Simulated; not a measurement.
**SCF log, MnS**

We look at MnS: a measured crystal structure (space group Fm-3m), with 2 atoms per cell. Source: COD entry 9005930; the sample's temperature and pressure aren't taken into account, and it need not be the stable phase.

Method: development build ahead of 0.2.0, DFT, r2SCAN, PAW, plane waves, scalar-relativistic.

Input:

```yaml
crystal:
  lattice:
    - [0.0, 2.61225, 2.61225]
    - [2.61225, 0.0, 2.61225]
    - [2.61225, 2.61225, 0.0]
  atoms:
    - { symbol: Mn, position: [0.0, 0.0, 0.0], spin: 4.5 }
    - { symbol: S, position: [0.5, 0.5, 0.5] }
magnetization:
  spin_polarized: true
hamiltonian:
  xc: r2scan
  pseudopotentials: { kind: paw }
basis:
  ecutwfc: 500
kpoints:
  mp_grid: { grid: [1, 1, 1] }
scf:
  occupations: { method: fermi_dirac, width: 0.1 }
  lower_state_search: "off"
  algorithm: density_mixing
  max_iter: 50
  mixing: {}
output:
  forces: true
  stress: true
```

The run was started with:
```sh
dft run input.yaml --threads 2 --pin off --max-ram 5120MiB --backend cpu --events-out ev --progress --plain --runs-dir out
```

Program output, abridged:

```
Pseudopotentials: kind: paw
Pseudopotential: Mn, paw, valence charge 15, recommended cutoff 500 eV (meta_gga), Mn.paw
Pseudopotential: S, paw, valence charge 6, recommended cutoff 500 eV (meta_gga), S.paw
Functional definition: r2SCAN
Crystal: 2 atoms, lattice volume = 35.651 Å³
Basis set: ecut = 500 eV, 893 PW (Γ), exchange–correlation on 108×108×108 points (64 copies of the dense FFT grid, shifted against one another)
Bands: 17, of which v1, the nominal top of the filled ones, is band 11 counted from 1 (10 counted from 0)
Symmetry: 48 space group operations
Space group: Fm-3m (ITA 225), of the structure as read, at distance tolerance 3.3e-5 Å
Magnetic group: BNS 225.116 (UNI 1618), of the structure as read, at distance tolerance 3.3e-5 Å
k-points: 1
Non-local potential: Mn, projectors of the file, l = 0: 3, l = 1: 2, l = 2: 3, l = 3: 1
Non-local potential: S, projectors of the file, l = 0: 2, l = 1: 2, l = 2: 2
PAW frozen core: Mn, regenerated for the run's functional (the file was generated under x = pbe(κ = 0.804, μ = 0.2195149727645171), c = pbe(β = 0.06672455060314922))
PAW frozen core: S, regenerated for the run's functional (the file was generated under x = pbe(κ = 0.804, μ = 0.2195149727645171), c = pbe(β = 0.06672455060314922))
Initial density: superposition of atomic densities (chi_scale 0.1, normalization cell, long waves kept (reshape's long-wave potential 0.00 eV rms))
Starting moments: Σ|m| = 4.5 μB on 1 of 2 sites
Initial wavefunctions: pseudopotential atomic-orbital guess
Functional: x = r2scan, c = r2scan; τ floored in thin density (d = 2e-4 eV/Å³)
SCF iter   1: F=-4800.715682 eV  HF=-4802.029052 eV  |F-HF|=1.31e0  |Δ(HF+E_count)|=         —  Δρ=6.03e-2 (↑6.03e-2 ↓4.49e-2)  dr2=3.51e0  dr2_τ=7.49e-2  dr2_m=3.45e-1  M=4.980 μB ∫|m|=4.992 μB  β_m=0.30  ethr=3.10e-3  ⟨swp⟩=5.0  Hψ=159  notcnv=0
preconditioner: auto → none  [insulator: Δε(μ)=0.812 eV  Ē_g=9.600 eV  σ=0.100 eV  W_gap=0.97  n_scr=14 (ndim 8)  ℏωp=22.4 eV  f_vac=0.000  D(μ)=1.22/eV (n_scr^D=14)  ε∞_Penn≈6.5]
SCF iter   2: F=-4793.072355 eV  HF=-4801.868663 eV  |F-HF|=8.80e0  |Δ(HF+E_count)|=   1.60e-1  Δρ=1.38e-1 (↑3.62e-2 ↓1.38e-1)  dr2=1.09e1  dr2_τ=1.11e-1  dr2_m=9.87e-1  M=4.522 μB ∫|m|=4.523 μB  β_m=0.30  ethr=3.10e-3  ⟨swp⟩=2.5  Hψ=87  notcnv=0  κ⁻¹=1.0e0(r=1)
preconditioner: auto → Kerker (q_TF=auto, 2.498 Å⁻¹)  [metal: Δε(μ)=0.073 eV  Ē_g=9.453 eV  σ=0.100 eV  W_gap=0.18  n_scr=14 (ndim 8)  ℏωp=22.4 eV  f_vac=0.000  D(μ)=18.99/eV (n_scr^D=536)]
spin=Collinear: Kerker preconditioning applied to the charge; magnetization (m = ρ↑ − ρ↓) channel mixes plain (no charge-response kernel on spin).
SCF iter   3: F=-4801.088374 eV  HF=-4801.925289 eV  |F-HF|=8.37e-1  |Δ(HF+E_count)|=   5.66e-2  Δρ=4.31e-2 (↑3.13e-2 ↓4.31e-2)  dr2=1.93e0  dr2_τ=5.23e-2  dr2_m=1.87e-1  M=4.999 μB ∫|m|=5.008 μB  β_m=1.20  ethr=3.10e-3  ⟨swp⟩=2.5  Hψ=71  notcnv=0
Mixer restart at iter 3: flushing history
spin-set hold released at iteration 3 (the charge has settled, or the pull on large starting moments outlasts its swing): the magnetisation degrees of freedom join the quasi-Newton model from the next iteration; the mixer history was flushed
SCF iter   4: F=-4801.426499 eV  HF=-4801.740892 eV  |F-HF|=3.14e-1  |Δ(HF+E_count)|=   1.84e-1  Δρ=2.29e-2 (↑2.29e-2 ↓2.26e-2)  dr2=1.09e0  dr2_τ=4.39e-3  dr2_m=4.83e-3  M=4.983 μB ∫|m|=5.028 μB  β_m=1.20  ethr=3.10e-3  ⟨swp⟩=2.5  Hψ=71  notcnv=0  κ⁻¹=1.0e0(r=1)
SCF iter   5: F=-4801.352561 eV  HF=-4801.772909 eV  |F-HF|=4.20e-1  |Δ(HF+E_count)|=   3.20e-2  Δρ=3.97e-2 (↑1.53e-2 ↓3.97e-2)  dr2=7.84e-1  dr2_τ=1.21e-2  dr2_m=9.50e-2  M=4.895 μB ∫|m|=4.895 μB  β_m=1.20  ethr=3.10e-3  ⟨swp⟩=2.5  Hψ=61  notcnv=0  κ⁻¹=1.2e-1(r=2)
SCF iter   6: F=-4801.770442 eV  HF=-4801.775854 eV  |F-HF|=5.41e-3  |Δ(HF+E_count)|=   2.95e-3  Δρ=1.38e-2 (↑1.38e-2 ↓1.23e-2)  dr2=2.69e-1  dr2_τ=2.59e-3  dr2_m=1.08e-3  M=4.990 μB ∫|m|=4.990 μB  β_m=1.20  ethr=3.10e-3  ⟨swp⟩=2.0  Hψ=57  notcnv=0  κ⁻¹=2.2e-2(r=3)
SCF iter   7: F=-4801.611757 eV  HF=-4801.808238 eV  |F-HF|=1.96e-1  |Δ(HF+E_count)|=   3.24e-2  Δρ=2.37e-2 (↑5.08e-3 ↓2.37e-2)  dr2=3.01e-1  dr2_τ=2.00e-3  dr2_m=4.68e-2  M=4.993 μB ∫|m|=4.993 μB  β_m=1.20  ethr=1.28e-3  ⟨swp⟩=2.5  Hψ=71  notcnv=0  κ⁻¹=1.9e-3(r=4)
SCF iter   8: F=-4801.809894 eV  HF=-4801.800948 eV  |F-HF|=8.95e-3  |Δ(HF+E_count)|=   7.29e-3  Δρ=8.54e-3 (↑3.89e-3 ↓8.54e-3)  dr2=2.58e-2  dr2_τ=8.08e-4  dr2_m=5.56e-3  M=4.998 μB ∫|m|=4.998 μB  β_m=1.20  ethr=1.28e-3  ⟨swp⟩=2.0  Hψ=50  notcnv=0  κ⁻¹=4.4e-4(r=5)
SCF iter   9: F=-4801.783064 eV  HF=-4801.817988 eV  |F-HF|=3.49e-2  |Δ(HF+E_count)|=   1.70e-2  Δρ=1.10e-2 (↑3.46e-3 ↓1.10e-2)  dr2=5.31e-2  dr2_τ=4.47e-4  dr2_m=1.12e-2  M=4.985 μB ∫|m|=4.985 μB  β_m=1.20  ethr=1.23e-4  ⟨swp⟩=2.5  Hψ=84  notcnv=0  κ⁻¹=3.4e-4(r=6)
SCF iter  10: F=-4801.818360 eV  HF=-4801.818410 eV  |F-HF|=5.06e-5  |Δ(HF+E_count)|=   4.22e-4  Δρ=3.06e-3 (↑1.99e-3 ↓3.06e-3)  dr2=4.22e-3  dr2_τ=8.67e-5  dr2_m=1.16e-3  M=4.987 μB ∫|m|=4.987 μB  β_m=1.20  ethr=1.23e-4  ⟨swp⟩=1.0  Hψ=42  notcnv=0  κ⁻¹=7.7e-5(r=7)
SCF iter  11: F=-4801.820616 eV  HF=-4801.820547 eV  |F-HF|=6.89e-5  |Δ(HF+E_count)|=   2.14e-3  Δρ=1.19e-3 (↑5.57e-4 ↓1.19e-3)  dr2=5.86e-4  dr2_τ=1.27e-5  dr2_m=1.31e-4  M=4.994 μB ∫|m|=4.994 μB  β_m=1.20  ethr=2.01e-5  ⟨swp⟩=1.5  Hψ=45  notcnv=0  κ⁻¹=5.5e-6(r=8)
SCF iter  12: F=-4801.820467 eV  HF=-4801.821050 eV  |F-HF|=5.83e-4  |Δ(HF+E_count)|=   5.03e-4  Δρ=1.50e-3 (↑2.45e-4 ↓1.50e-3)  dr2=9.31e-4  dr2_τ=1.51e-5  dr2_m=2.01e-4  M=4.995 μB ∫|m|=4.995 μB  β_m=1.20  ethr=2.79e-6  ⟨swp⟩=2.5  Hψ=63  notcnv=0  κ⁻¹=4.3e-6(r=8)
SCF iter  13: F=-4801.821044 eV  HF=-4801.821108 eV  |F-HF|=6.43e-5  |Δ(HF+E_count)|=   5.85e-5  Δρ=4.92e-4 (↑9.43e-5 ↓4.92e-4)  dr2=1.22e-4  dr2_τ=1.28e-6  dr2_m=1.48e-5  M=4.994 μB ∫|m|=4.994 μB  β_m=1.20  ethr=2.79e-6  ⟨swp⟩=1.5  Hψ=50  notcnv=0  κ⁻¹=2.7e-6(r=8)
SCF iter  14: F=-4801.821065 eV  HF=-4801.821117 eV  |F-HF|=5.20e-5  |Δ(HF+E_count)|=   8.99e-6  Δρ=4.21e-4 (↑6.97e-5 ↓4.21e-4)  dr2=8.82e-5  dr2_τ=8.71e-7  dr2_m=1.12e-5  M=4.994 μB ∫|m|=4.994 μB  β_m=1.20  ethr=5.82e-7  ⟨swp⟩=1.0  Hψ=42  notcnv=0  κ⁻¹=3.3e-7(r=8)
SCF iter  15: F=-4801.821093 eV  HF=-4801.821096 eV  |F-HF|=3.99e-6  |Δ(HF+E_count)|=   2.07e-5  Δρ=1.08e-4 (↑2.79e-5 ↓1.08e-4)  dr2=6.54e-6  dr2_τ=8.75e-8  dr2_m=6.64e-7  M=4.994 μB ∫|m|=4.994 μB  β_m=1.20  ethr=4.20e-7  ⟨swp⟩=1.0  Hψ=34  notcnv=0  κ⁻¹=1.7e-7(r=8)
SCF iter  16: F=-4801.821096 eV  HF=-4801.821096 eV  |F-HF|=3.02e-8  |Δ(HF+E_count)|=   3.57e-7  Δρ=1.26e-5 (↑7.76e-6 ↓1.26e-5)  dr2=8.67e-8  dr2_τ=2.94e-9  dr2_m=8.52e-9  M=4.994 μB ∫|m|=4.994 μB  ethr=4.76e-10  ⟨swp⟩=3.0  Hψ=121  notcnv=0
SCF 1 converged in 16 iterations: F = -4801.821096 eV  dr2 = 8.67e-8
  greatest PAW one-centre occupation: 1.004 electrons in one spin orbital (limit 2), on the Mn atom at site 0 (counted from 0), in its partial waves of l = 1
this state was not tested for a lower state beside it, because the mixer in use, unlike msr1, does not test its closes by its own steps (another_mixer; see scf.mixing.algorithm and scf.lower_state_search)
SCF converged after 16 iterations
Magnetization: 4.9939 μB (12.9970 up, 8.0030 down)
Absolute magnetization: 4.9940 μB (∫|ρ↑−ρ↓|, with the PAW one-centre terms)
Spin contamination: 0.0160 ħ² per cell (⟨S²⟩ above its minimum at these occupations)
Per-site moments (μB) at R_I (Å): [(4.2938, 1.0775), (0.1953, 1.0775)]
Free energy (F): -4801.821096 eV
Harris-Foulkes:  -4801.821096 eV  (|F-HF|=3.02e-8)
Internal energy: -4801.614127 eV  (E = F + TS)
E sigma→0 (E₀):  -4801.717612 eV
Entropy (-TS):   -0.206969 eV (-103.485 meV/atom)
Fermi energy:    10.109151 eV
--- Per-component energies (eV) ---
  E_band       = -316.733105
  E_kinetic    = 428.109829
  E_local      = -2465.922935  (includes V_loc(G=0)·N_el)
  E_nonlocal   = 278.125862
  E_hartree    = 1008.172530
  E_xc         = -202.475893
  E_vxc        = -256.979341  (∫ρ·V_xc dr)
  E_paw        = -1927.827944  (= ΣΔE_a)
  E_vpaw       = -331.894554  (= ΣTr[D̂ρ^β])
  E_aug_tail   = -0.000003  (compensation charges beyond the density's cutoff)
  E_vtau       = 15.496892  (kinetic-family band-sum trace: ∫τ·v_τ [+ j·A + Jᵃ·Aᵃ] dr)
  E_ewald      = -1919.402764
  E_core_change = -0.392810  (= ΣΔE_core)
  E_smearing   = -0.206969  (= −TS)
  E_closure    = 0.000000  (closes the sum)
  Σ components = -4801.821096   (vs F -4801.821096, Δ=0.00e0)
--- Forces (eV/Å), atoms counted from 1 ---
  atom   1  Mn    -0.00000000     0.00000000    -0.00000000
  atom   2  S     -0.00000000    -0.00000000    -0.00000000
  max |Σ_I F_I| component: 1.75e-28 eV/Å
--- Stress (GPa, compression-positive) ---
       34.383794       0.000000       0.000000
        0.000000      34.383794      -0.000000
        0.000000      -0.000000      34.383794
  P = ⅓ Tr σ = 34.3838 GPa (343.838 kbar)
```

r2SCAN tends to overstate moments and magnetic energies in itinerant metals. With one magnetic atom in the cell its copies can only be parallel; orders in a larger cell may lie lower. Only one magnetic start was run, with no search, so the state need not be the lowest. One k-point is far from converged for this cell: the case tests the SCF and predicts nothing for the material.

One setting is poor on purpose (one k-point (Gamma), no switch to direct minimisation), so the numbers aren't properties of the material.

The run took 1.9 s on 2 threads of Arm Neoverse V2, on a shared host, peak memory 0.34 GiB.
